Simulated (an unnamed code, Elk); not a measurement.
## Core holes on Pd in InPd

```
In Pd
1.0
     0.00000    3.27188    3.27188
     3.27188    0.00000    3.27188
     3.27188    3.27188    0.00000
In Pd
2 2
Direct
  0.00000 0.00000 0.00000
  0.50000 0.50000 0.50000
  0.25000 0.25000 0.25000
  0.75000 0.75000 0.75000
```

The cell is Materials Project entry mp-21215, used as a structure alone.

Computed with Elk 11.2.3 (with local patches); functional PBE, scalar-relativistic. Settings: a Γ-centred 7×7×7 k mesh, Fermi–Dirac smearing of 0.082 eV, R·Kmax = 7, lmax = 8, sphere radii In 2.54, Pd 2.54 bohr, no spin polarisation. Methods: all-electron APW+lo with Dirac cores.

Elk's basis wasn't converged run by run.

Part or all of an electron is taken from a core state of atom 3 (Pd) and put into the lowest empty bands, so the cell stays neutral. The hole repeats at 4.6 Å and is shared by both spins, which makes its energy higher than that of a spin-polarised hole, most of all for deep s shells.

```
         hole  ground-state level below the Fermi level (eV)  ΔE per electron (eV)  level below the new Fermi level (eV)  valence charge drawn into the sphere (e)
0.50 in 3d5/2                                         322.60                328.40                                334.40                                     0.479
0.75 in 3d5/2                                         322.60                331.39                                340.55                                     0.699
1.00 in 3d5/2                                         322.60                334.44                                346.88                                         ?
1.00 in 3d3/2                                         328.14                     ?                                352.77                                     0.904
```

**Question.** Give the missing entry: row "1.00 in 3d3/2", column "ΔE per electron (eV)".

**Answer.** 340.16.

**Question.** Fill in "valence charge drawn into the sphere (e)" for the row "1.00 in 3d5/2".

**Answer.** 0.903.

**Question.** Which two entries should agree by Slater's transition-state argument, and do they?

**Answer.** The level at half a hole and the energy of the whole hole: 334.40 against 334.44 eV, a difference of -0.04 eV. The whole hole costs 11.8 eV more than the depth of the ground-state level.

**Question.** What spin–orbit splitting do the two whole holes give?

**Answer.** 5.71 eV, against 5.54 eV between the ground-state levels.

**Question.** What does the unnamed code give on PAW files with a hole dataset, in the same cell and mesh (cutoff 420 eV, files made under PBE, valence without spin)?

**Answer.** 3p 525.80 eV, 2p 3215.28 eV, 3d 336.01 eV. For p, d and f shells these are weighted means of the spin–orbit lines, which lie above the line of higher j. The two programs treat the hole's spin and the core's relativity in different ways, so their absolute values needn't agree.

Wall time of the runs with 4 atoms in the input: unnamed code (2 runs), 5 to 8.1 s each. They ran on one thread of Intel Xeon Platinum 8488C (Sapphire Rapids). The hosts were shared with other jobs. The unnamed code was a development build.
